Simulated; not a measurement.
# NaFeO2 (R-3m): notebook, part 2 of 3

**3. Band structure, RPBE, collinear spin, ferromagnetic start**

File input.yaml:

```yaml
crystal:
  lattice:
    - [1.5090029946, 0.8712232851, 5.337054717]
    - [-1.5090029946, 0.8712232851, 5.337054717]
    - [0.0, -1.7424465703, 5.337054717]
  atoms:
    - { symbol: Fe, position: [0.5, 0.5, 0.5], spin: 3.0 }
    - { symbol: Na, position: [0.0, 0.0, 0.0] }
    - { symbol: O, position: [0.23486116, 0.23486116, 0.23486116] }
    - { symbol: O, position: [0.76513884, 0.76513884, 0.76513884] }
hamiltonian:
  xc: rpbe
  pseudopotentials: { kind: paw }
magnetization:
  spin_polarized: true
kpoints:
  mp_grid: { grid: [7, 7, 7] }
  band_path:
    path:
      - [[0.0, 0.0, 0.0], [0.5, 0.0, 0.0], [0.5, 0.1844316326, -0.1844316326]]
      - [[0.8155683674, 0.5, 0.1844316326], [0.5, 0.5, 0.5], [0.0, 0.0, 0.0], [0.3422158163, 0.0, -0.3422158163]]
      - [[0.6577841837, 0.3422158163, 0.0], [0.5, 0.5, 0.0], [0.6577841837, 0.6577841837, 0.1844316326], [0.5, 0.5, 0.5]]
      - [[0.5, 0.0, 0.0], [0.8155683674, 0.3422158163, 0.3422158163]]
    npoints: 14
scf:
  occupations: { method: fermi_dirac, width: 0.05 }
  n_extra_bands: 10
output:
  forces: true
  stress: true
  eigenvalues: true
  fatbands: false
```

Potentials or basis: built-in PAW.

Command:

```sh
$ dft run input.yaml --threads 2 --pin off --max-ram 5632MiB --backend cpu --events-out ev --progress --plain --runs-dir out
```

The log of the run:

```text
Warning: RAYON_NUM_THREADS=2 ignored (pool sized by the plan → 2); use --threads N
basis.fft_grid_basis auto: the FFT boxes are laid along the combinations [[1, 0, -1], [0, 1, -1], [0, 0, 1]] of the cell's own vectors, 3.018, 3.018 and 5.614 Å long. The dense box has 24×24×40 points. Along the cell's own vectors, as sized, it would have 40×40×40, 2.78 times as many. Of the 12 symmetry operations that the crystal satisfies within crystal.symmetry.tolerance (time reversal apart; of a slab, those that keep its plane) the dense box along the cell's own vectors carries 12, and the one as laid loses 8 of those. basis.fft_grid_basis: typed keeps the cell's own vectors: state it where this run's energies or levels are differenced outside the engine with another run's, or held beside a run that keeps those vectors.
scf.n_extra_bands = 10 over 19 filled bands (N_el = 37.0): the run solves 29 bands
[... 89 lines left out ...]
  P = ⅓ Tr σ = 10.3310 GPa (103.310 kbar)
--- Band table (eV; the first three rows and the last of 88) ---
  k-point 0 ↑: bands = ["-81.1763", "-47.1073", "-47.0747", "-47.0747", "-41.0706", "-12.8919", "-12.7507", "-12.7507", "-9.4294", "-8.0706", "3.0268", "3.8760", "3.8760", "5.6627", "5.6627", "6.8924", "7.5101", "7.7004", "7.7004", "9.7654", "9.7654", "12.9684", "16.7233", "19.0215", "25.4093", "25.4093", "26.6938", "26.7760", "27.1970"]
  k-point 1 ↑: bands = ["-81.1755", "-47.1062", "-47.0828", "-47.0767", "-41.0665", "-12.8710", "-12.8030", "-12.7598", "-9.2376", "-8.0814", "3.2966", "3.7946", "3.9990", "5.3387", "5.5076", "6.5799", "7.4199", "7.6354", "7.7115", "9.2252", "9.6724", "13.9294", "17.5290", "19.1885", "23.6309", "24.2712", "25.7820", "26.6791", "27.2826"]
  k-point 2 ↑: bands = ["-81.1738", "-47.1036", "-47.1007", "-47.0811", "-41.0573", "-12.9154", "-12.8219", "-12.7803", "-8.7885", "-8.1008", "3.5322", "4.1159", "4.1968", "4.3446", "5.4241", "6.2894", "6.9757", "7.3779", "7.4328", "8.8057", "9.6022", "15.8192", "18.5570", "19.8009", "21.4470", "22.4410", "25.6326", "26.2366", "26.7640"]
  k-point 43 ↓: bands = ["-76.4021", "-42.4300", "-42.3862", "-42.3781", "-41.0589", "-12.8652", "-12.7926", "-12.7526", "-8.4553", "-7.6361", "5.0372", "5.3828", "6.0502", "7.3064", "7.5305", "7.8980", "10.0551", "10.3010", "10.8066", "11.9192", "12.3836", "16.2805", "16.6776", "19.9657", "23.6511", "25.1348", "26.5911", "26.8033", "28.3786"]
```

It took 6.8 s on 2 threads of Arm Neoverse V2, shared host; peak memory 0.39 GiB.

Results:

* Free energy: -7113.1615 eV
* Pressure: 10.3 GPa
* Largest force: 0.295 eV/Å
* Band gap on the k mesh: none (metal or under the smearing width)
* Net moment: 4.91 μB per cell
* Absolute moment: 4.91 μB per cell
* Site moments: Fe +3.80; Na +0.01; O +0.36 μB

Forces in eV/Å, atoms in the order of the input:
```
Fe   0.000  0.000  0.000
Na   0.000  0.000  0.000
O    0.000  0.000  0.295
O    0.000  0.000 -0.295
```

Levels at the corners of the path, in eV from the Fermi level:
Spin up:
```csv
point,band 19,band 20,band 21,band 22,band 23,band 24
Γ,-2.09,-0.03,-0.03,3.17,6.93,9.23
L,-3.01,-0.68,-0.14,8.47,8.53,9.55
B1,-2.69,-0.69,-0.63,8.89,9.42,10.37
B,-2.69,-0.69,-0.63,8.89,9.42,10.37
Z,-2.16,0.03,0.03,5.17,5.48,9.02
Γ,-2.09,-0.03,-0.03,3.17,6.93,9.23
X,-2.74,-0.69,-0.64,8.98,9.38,10.49
Q,-2.74,-0.69,-0.64,8.98,9.38,10.49
F,-3.10,-0.47,-0.12,6.97,8.98,9.51
P1,-2.95,-0.56,-0.13,7.23,8.93,9.55
Z,-2.16,0.03,0.03,5.17,5.48,9.02
L,-3.01,-0.68,-0.14,8.47,8.53,9.55
P,-2.95,-0.56,-0.13,7.23,8.93,9.55
```
Spin down:
```csv
point,band 12,band 13,band 14,band 15,band 16,band 17,band 18,band 19,band 20,band 21
Γ,-3.85,-3.85,-1.67,-1.46,-1.46,0.19,0.19,0.82,2.63,2.63
L,-4.65,-3.57,-3.56,-2.80,-2.63,0.07,0.83,1.00,2.32,2.61
B1,-4.87,-4.47,-3.40,-3.14,-2.96,0.42,0.96,0.96,2.26,2.30
B,-4.87,-4.47,-3.40,-3.14,-2.96,0.42,0.96,0.96,2.26,2.30
Z,-3.82,-3.82,-2.91,-1.53,-1.53,0.19,0.19,0.87,2.68,2.68
Γ,-3.85,-3.85,-1.67,-1.46,-1.46,0.19,0.19,0.82,2.63,2.63
X,-4.70,-4.60,-3.36,-3.15,-3.02,0.43,0.97,0.97,2.26,2.30
Q,-4.70,-4.60,-3.36,-3.15,-3.02,0.43,0.97,0.97,2.26,2.30
F,-4.74,-3.57,-3.29,-2.63,-2.50,-0.05,0.83,0.99,2.45,2.63
P1,-4.73,-3.57,-3.35,-2.63,-2.54,-0.02,0.83,0.99,2.38,2.62
Z,-3.82,-3.82,-2.91,-1.53,-1.53,0.19,0.19,0.87,2.68,2.68
L,-4.65,-3.57,-3.56,-2.80,-2.63,0.07,0.83,1.00,2.32,2.61
P,-4.73,-3.57,-3.35,-2.63,-2.54,-0.02,0.83,0.99,2.38,2.62
```

Caveat: the pressure holds a Pulay correction of +0.5 GPa for the finite cutoff; a cell with one magnetic atom can't hold antiferromagnetic order, which such compounds often take; semilocal functionals often make such compounds metallic where correlation or magnetic order opens a gap, which also shifts bond lengths; the PAW data sets come from PBE, with cores solved anew for the run's functional, which leaves a small shift of forces and pressure. With open d or f shells a metallic result of RPBE can be an artefact of self-interaction; +U or a hybrid may open a gap.

**4. Band structure, revPBE, collinear spin, ferromagnetic start**

input.yaml, as its differences from that of step 3:

```diff
@@ -11,3 +11,3 @@
 hamiltonian:
-  xc: rpbe
+  xc: revpbe
   pseudopotentials: { kind: paw }
@@ -31,2 +31,6 @@
   eigenvalues: true
-  fatbands: false
+  fatbands: true
+  write_density: true
+  write_potential: true
+  elf: true
+  volumetric_format: npy
```

Command:

```sh
$ dft run input.yaml --threads 2 --pin off --max-ram 5632MiB --backend cpu --events-out ev --progress --plain --runs-dir out
```

It took 8.9 s on 2 threads of Arm Neoverse V2, shared host; peak memory 0.39 GiB.

It converged, with:

| Property | Result |
| --- | --- |
| Free energy | -7110.0744 eV |
| Pressure | 9.1 GPa |
| Largest force | 0.249 eV/Å |
| Band gap on the k mesh | none (metal or under the smearing width) |
| Net moment | 4.89 μB per cell |
| Absolute moment | 4.89 μB per cell |
| Site moments | Fe +3.79; Na +0.01; O +0.36 μB |

Forces in eV/Å, atoms in the order of the input:
```
Fe   0.000  0.000  0.000
Na   0.000  0.000  0.000
O    0.000  0.000  0.249
O    0.000  0.000 -0.249
```

Stress tensor (GPa, compression positive):
```
8.99 0.00 0.00
0.00 8.99 0.00
0.00 0.00 9.32
```

Levels at the corners of the path, in eV from the Fermi level:
Spin up:
```tsv
point	band 18	band 19	band 20	band 21	band 22	band 23	band 24	band 25
Γ	-2.09	-2.09	-0.02	-0.02	3.15	6.90	9.19	15.59
L	-3.25	-2.99	-0.67	-0.12	8.44	8.50	9.51	10.48
B1	-2.80	-2.68	-0.67	-0.61	8.85	9.38	10.35	11.41
B	-2.80	-2.68	-0.67	-0.61	8.85	9.38	10.35	11.41
Z	-2.16	-2.16	0.04	0.04	5.15	5.44	8.98	14.46
Γ	-2.09	-2.09	-0.02	-0.02	3.15	6.90	9.19	15.59
X	-2.75	-2.73	-0.67	-0.62	8.94	9.34	10.47	11.28
Q	-2.75	-2.73	-0.67	-0.62	8.94	9.34	10.47	11.28
F	-3.11	-3.07	-0.45	-0.11	6.94	8.95	9.48	11.08
P1	-3.20	-2.93	-0.54	-0.11	7.19	8.91	9.51	11.06
Z	-2.16	-2.16	0.04	0.04	5.15	5.44	8.98	14.46
L	-3.25	-2.99	-0.67	-0.12	8.44	8.50	9.51	10.48
P	-3.20	-2.93	-0.54	-0.11	7.19	8.91	9.51	11.06
```
Spin down:
```
point  band 12  band 13  band 14  band 15  band 16  band 17  band 18  band 19  band 20  band 21
    Γ    -3.86    -3.86    -1.67    -1.46    -1.46     0.17     0.17     0.81     2.63     2.63
    L    -4.66    -3.58    -3.57    -2.81    -2.63     0.06     0.81     0.98     2.31     2.61
   B1    -4.88    -4.48    -3.41    -3.15    -2.97     0.41     0.94     0.95     2.26     2.30
    B    -4.88    -4.48    -3.41    -3.15    -2.97     0.41     0.94     0.95     2.26     2.30
    Z    -3.83    -3.83    -2.92    -1.53    -1.53     0.18     0.18     0.85     2.67     2.67
    Γ    -3.86    -3.86    -1.67    -1.46    -1.46     0.17     0.17     0.81     2.63     2.63
    X    -4.71    -4.61    -3.37    -3.15    -3.02     0.41     0.95     0.95     2.26     2.30
    Q    -4.71    -4.61    -3.37    -3.15    -3.02     0.41     0.95     0.95     2.26     2.30
    F    -4.75    -3.58    -3.30    -2.64    -2.51    -0.07     0.81     0.98     2.45     2.62
   P1    -4.74    -3.58    -3.35    -2.64    -2.55    -0.04     0.81     0.98     2.38     2.62
    Z    -3.83    -3.83    -2.92    -1.53    -1.53     0.18     0.18     0.85     2.67     2.67
    L    -4.66    -3.58    -3.57    -2.81    -2.63     0.06     0.81     0.98     2.31     2.61
    P    -4.74    -3.58    -3.35    -2.64    -2.55    -0.04     0.81     0.98     2.38     2.62
```

Caveat: the pressure holds a Pulay correction of +0.5 GPa for the finite cutoff; a cell with one magnetic atom can't hold antiferromagnetic order, which such compounds often take; semilocal functionals often make such compounds metallic where correlation or magnetic order opens a gap, which also shifts bond lengths; the PAW data sets come from PBE, with cores solved anew for the run's functional, which leaves a small shift of forces and pressure. With open d or f shells a metallic result of revPBE can be an artefact of self-interaction; +U or a hybrid may open a gap.

(Continued in part 3 of 3.)
